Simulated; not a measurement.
**Sn: relaxation of cell and atoms with RPBE+D3(BJ)**

Sn:

```
Sn
1.0
    -2.02919    2.02919    1.66076
     2.02919   -2.02919    1.66076
     2.02919    2.02919   -1.66076
Sn
1
Direct
  0.00000 0.00000 0.00000
```

This isn't the form of Sn at room conditions, which is tetragonal (white tin).

```
Program             : unnamed code
Task                : relaxation of cell and atoms
Functional          : RPBE
Dispersion          : D3(BJ)
Potentials or basis : built-in PAW
Cutoff              : 420 eV (not typed: the program's choice for these potentials)
k mesh              : 10 × 10 × 10
Occupations         : fermi-dirac, width 0.05 eV
Spin                : no spin polarisation
```

```yaml
Relaxed_volume: 20.68 Å³/atom
Relaxed_cell: a = 3.005 Å, b = 3.005 Å, c = 3.005 Å, α = 106.34°, β = 106.34°, γ = 115.93°
Space_group_after_relaxing_to_0.05_Å: I4/mmm (No. 139)
Energy_gained_by_relaxing: 459.3 meV/atom
Ionic_steps: 8
Pressure_after_relaxing: 0.0 GPa
Band_gap_on_the_k_mesh: none (metal or under the smearing width)
```

Step by step:
```
step  energy change (eV)  largest force (eV/Å)  volume (Å³)
   1              0.0000                0.0000        27.35
   2             -0.3314                0.0000        23.63
   3             -0.4530                0.0000        20.77
   4             -0.4602                0.0000        20.62
   5             -0.4605                0.0000        20.68
   6             -0.4606                0.0000        20.68
   7             -0.4606                0.0000        20.68
   8             -0.4593                0.0000        20.68
```

Final structure:
```yaml
crystal:
  lattice:
    - [-1.80124, 1.80124, 1.59377]
    - [1.80124, -1.80124, 1.59377]
    - [1.80124, 1.80124, -1.59377]
  atoms:
    - { symbol: Sn, position: [0.00000, 0.00000, 0.00000] }
```

Levels at points of the mesh, in eV from the Fermi level:
| k point | band 4 | band 5 | band 6 | band 7 | band 8 | band 9 | band 10 | band 11 |
| --- | --- | --- | --- | --- | --- | --- | --- | --- |
| (0.00, 0.00, 0.00) | -21.75 | -21.60 | -13.41 | 9.67 | 9.67 | 12.09 | 12.86 | 12.86 |
| (0.00, 0.00, -0.50) | -21.68 | -21.49 | -7.50 | -6.32 | 6.25 | 8.11 | 11.02 | 11.41 |
| (0.00, -0.50, 0.00) | -21.59 | -21.47 | -6.29 | -5.87 | 4.07 | 5.47 | 8.52 | 9.06 |
| (-0.50, -0.50, -0.50) | -21.53 | -21.48 | -1.79 | -1.79 | -1.26 | 1.32 | 3.01 | 5.32 |

Wall time 13 s on 2 threads of Arm Neoverse V1, with other jobs on the host, peak memory 0.33 GiB.

Caveat: the volume moved by over 15 %; the plane-wave basis is chosen anew once the cell has moved, so the energies of steps on either side of that aren't comparable; pairwise dispersion overbinds metals, which lowers pressure and volume; the PAW data sets come from PBE, with cores solved anew for the run's functional, which leaves a small shift of forces and pressure.
